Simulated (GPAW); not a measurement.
Runs of GPAW 26.7.0 on TiO. Symmetry: Pm-3m, No. 221, cubic system. The conventional cell has a = 4.087 Å, b = 4.087 Å, c = 4.087 Å, α = 90.00°, β = 90.00°, γ = 90.00°. Ti (site symmetry 4/mmm) has 4 O at 2.04 Å as nearest neighbours. Around O (site symmetry 4/mmm) lie 4 Ti at 2.04 Å. The cell comes from a database or a generator and needn't be the stable form of this composition.

```tsv
level	gap on the mesh (eV)	pressure (GPa)	relaxed volume (Å³/atom)
PBEsol	none	0.3	10.99
PBEsol+D3	none	0.0	10.84
PBEsol+D3(BJ)+ATM	none	0.0	(b)
PBEsol+D4	none	0.0	10.91
PBEsol+D3(BJ)	none	0.0	(a)
```

Alike in all rows: task relaxation of cell and atoms; potentials or basis PAW data sets generated in the run's folder for this functional, pw; no spin polarisation; cell relaxed; k mesh 6 × 6 × 6; cutoff (eV) 800; smearing fermi-dirac 0.05 eV.

Fill in the values left out.

(a) 10.77; (b) 10.81.

Caveats: the real-space grid changes only in steps as the cell moves; semilocal functionals often make such compounds metallic where correlation or magnetic order opens a gap, which also shifts bond lengths; pairwise dispersion overbinds metals, which lowers pressure and volume (some runs).

A gap of «none» marks a metal or a gap under the smearing width.

Run times: 5 timed runs behind this (inputs of 6 atoms) took 2.5 to 3.3 min of wall time each (median 3.2 min), on one thread of Arm Neoverse V2. For example: PBEsol cell relaxation, 2.5 min; PBEsol+D3 cell relaxation, 3.2 min; PBEsol+D3(BJ) cell relaxation, 3.2 min; PBEsol+D4 cell relaxation, 3.3 min. Each time covers all that its run computed. The hosts were shared with other jobs.
